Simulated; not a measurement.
BaFeO3:

```
Ba Fe O
1.0
     4.02000    0.00000    0.00000
     0.00000    4.02000    0.00000
     0.00000    0.00000    4.02000
Ba Fe O
1 1 3
Cartesian
  0.0000 0.0000 0.0000
  2.0100 2.0100 2.0100
  2.0100 0.0000 2.0100
  0.0000 2.0100 2.0100
  2.0100 2.0100 0.0000
```

Program: an electronic-structure code. Alike in all runs: potentials or basis built-in PAW; cell as given; cutoff (eV) 420. Hardware: 2 threads of Intel(R) Xeon(R) Platinum 8488C (Sapphire Rapids) (shared host).

Problem. Order these runs on this cell by their wall time, lowest first.
A. task density of states; level PBEsol+U; spin non-collinear, random start, SOC; U Fe d U = 3 eV; k mesh 5 × 5 × 5; smearing gaussian 0.05 eV; hubbard projectors ortho-atomic (the default); double counting fll (the default)
B. task single point; level LDA; spin collinear, ferromagnetic start; k mesh 7 × 7 × 7; smearing gaussian 0.02 eV
C. task single point; level PBE+D3(BJ)+U; spin non-collinear, program default start, SOC; U Fe d U = 8 eV; k mesh 5 × 5 × 5; smearing gaussian 0.05 eV; hubbard projectors ortho-atomic (the default); double counting fll (the default)

Solution. B (2.6 s), C (11 s), A (120 s).

Caveats: moments are unreliable in this version under spin-orbit coupling with a hybrid or U, so they aren't listed (some runs); the magnetic or orbital state may not be the lowest (some runs); a cell with one magnetic atom can't hold antiferromagnetic order, which such compounds often take (some runs).
